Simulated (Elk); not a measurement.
Files that Elk wrote for PrSb, in atomic units. Level of theory: Elk 11.2.3 with local patches, DFT, PBE, all-electron APW+lo, Dirac cores, scalar-relativistic bands.

```
CELL_PARAMETERS angstrom
0.00000 3.18050 3.18050
3.18050 0.00000 3.18050
3.18050 3.18050 0.00000
ATOMIC_POSITIONS crystal
Pr 0.00000 0.00000 0.00000
Sb 0.50000 0.50000 0.50000
```

The geometry is COD entry 1537611, unchecked; take it as a test cell.

Numerical set-up: a Γ-centred 8×8×8 k mesh, Fermi–Dirac smearing of 0.0816 eV, R·Kmax = 8 on the mean sphere radius, lmax = 10, spin-polarised from start moments Pr1 up, ending with a cell moment of 2.00 μB; no run of a second program bears this one out, and levels, gaps and moments can depend on Elk's basis and start.

Semilocal functionals without a Hubbard term describe localised f shells poorly; where the shell is localised, the real material differs.

LINENGY.OUT

```
Species : 1 (Pr), atom : 1
 APW functions :
  l = 0, energy derivative = 0 :   0.1500000000    
  l = 1, energy derivative = 0 :   0.1500000000    
  l = 2, energy derivative = 0 :   0.1500000000    
  l = 3, energy derivative = 0 :   0.1500000000    
  l = 4, energy derivative = 0 :   0.1500000000    
  l = 5, energy derivative = 0 :   0.1500000000    
  l = 6, energy derivative = 0 :   0.1500000000    
  l = 7, energy derivative = 0 :   0.1500000000    
  l = 8, energy derivative = 0 :   0.1500000000    
  l = 9, energy derivative = 0 :   0.1500000000    
  l = 10, energy derivative = 0 :   0.1500000000    
 local-orbital functions :
  l.o. = 1, l = 0, energy derivative = 0 :   0.1500000000    
  l.o. = 1, l = 0, energy derivative = 1 :   0.1500000000    
  l.o. = 2, l = 1, energy derivative = 0 :   0.1500000000    
  l.o. = 2, l = 1, energy derivative = 1 :   0.1500000000    
  l.o. = 3, l = 2, energy derivative = 0 :   0.1500000000    
  l.o. = 3, l = 2, energy derivative = 1 :   0.1500000000    
  l.o. = 4, l = 3, energy derivative = 0 :   0.1500000000    
  l.o. = 4, l = 3, energy derivative = 1 :   0.1500000000    
  l.o. = 5, l = 0, energy derivative = 0 :   0.1500000000    
  l.o. = 5, l = 0, energy derivative = 0 :   -1.055031178    
  l.o. = 6, l = 1, energy derivative = 0 :   0.1500000000    
  l.o. = 6, l = 1, energy derivative = 0 :  -0.3719361411    
  l.o. = 7, l = 3, energy derivative = 0 :   0.1500000000    
  l.o. = 7, l = 3, energy derivative = 1 :   0.1500000000    
  l.o. = 7, l = 3, energy derivative = 2 :   0.1500000000    
Species : 2 (Sb), atom : 1
 APW functions :
  l = 0, energy derivative = 0 :   0.1500000000    
  l = 1, energy derivative = 0 :   0.1500000000    
  l = 2, energy derivative = 0 :   0.1500000000    
  l = 3, energy derivative = 0 :   0.1500000000    
  l = 4, energy derivative = 0 :   0.1500000000    
  l = 5, energy derivative = 0 :   0.1500000000    
  l = 6, energy derivative = 0 :   0.1500000000    
  l = 7, energy derivative = 0 :   0.1500000000    
  l = 8, energy derivative = 0 :   0.1500000000    
  l = 9, energy derivative = 0 :   0.1500000000    
  l = 10, energy derivative = 0 :   0.1500000000    
 local-orbital functions :
  l.o. = 1, l = 0, energy derivative = 0 :   0.1500000000    
  l.o. = 1, l = 0, energy derivative = 1 :   0.1500000000    
  l.o. = 2, l = 1, energy derivative = 0 :   0.1500000000    
  l.o. = 2, l = 1, energy derivative = 1 :   0.1500000000    
  l.o. = 3, l = 2, energy derivative = 0 :   0.1500000000    
  l.o. = 3, l = 2, energy derivative = 1 :   0.1500000000    
  l.o. = 4, l = 2, energy derivative = 0 :   0.1500000000    
  l.o. = 4, l = 2, energy derivative = 0 :  -0.7733286465    
  l.o. = 5, l = 0, energy derivative = 0 :   0.1500000000    
  l.o. = 5, l = 0, energy derivative = 0 :   0.1808236507
```

EVALCORE.OUT

```
Species :    1 (Pr), atom :    1
 n =  1, l =  0, k =  1 :   -1535.100356    
 n =  2, l =  0, k =  1 :   -246.6259281    
 n =  2, l =  1, k =  1 :   -233.0551014    
 n =  2, l =  1, k =  2 :   -215.3338365    
 n =  3, l =  0, k =  1 :   -53.02224450    
 n =  3, l =  1, k =  1 :   -47.25417912    
 n =  3, l =  1, k =  2 :   -43.74371689    
 n =  3, l =  2, k =  2 :   -33.68493385    
 n =  3, l =  2, k =  3 :   -32.92860085    
 n =  4, l =  0, k =  1 :   -10.32700594    
 n =  4, l =  1, k =  1 :   -8.166480776    
 n =  4, l =  1, k =  2 :   -7.407116824    
 n =  4, l =  2, k =  2 :   -3.858304865    
 n =  4, l =  2, k =  3 :   -3.724357562    
Species :    2 (Sb), atom :    1
 n =  1, l =  0, k =  1 :   -1112.502710    
 n =  2, l =  0, k =  1 :   -168.8508343    
 n =  2, l =  1, k =  1 :   -157.9315927    
 n =  2, l =  1, k =  2 :   -148.6774112    
 n =  3, l =  0, k =  1 :   -32.73706489    
 n =  3, l =  1, k =  1 :   -28.27517889    
 n =  3, l =  1, k =  2 :   -26.56752345    
 n =  3, l =  2, k =  2 :   -18.69212440    
 n =  3, l =  2, k =  3 :   -18.33724438    
 n =  4, l =  0, k =  1 :   -5.007460298    
 n =  4, l =  1, k =  1 :   -3.499047506    
 n =  4, l =  1, k =  2 :   -3.183545408
```

LSJ.OUT

```
Expectation values are computed only over the muffin-tin
Species : 1 (Pr)
 atom : 1
  L :   0.2921280414E-17  0.1092835022E-16  0.2221208379E-15
  S :    0.000000000       0.000000000       1.011552889    
  J :   0.2921280414E-17  0.1092835022E-16   1.011552889    
Species : 2 (Sb)
 atom : 1
  L :  -0.2460930832E-18 -0.2527250684E-18 -0.8879293920E-15
  S :    0.000000000       0.000000000     -0.4112273679E-01
  J :  -0.2460930832E-18 -0.2527250684E-18 -0.4112273679E-01
```

The reference level, the Fermi level, lies at 0.24547 Ha. How far below it, in eV, is the 4s level of the first atom?

287.69 eV.

The Elk run behind this (2 atoms in its input) needed 3.6 min of wall time on one thread of Arm Neoverse V2. Command: `OMP_NUM_THREADS=1 elk`. The host was shared with other jobs, which can slow a run.
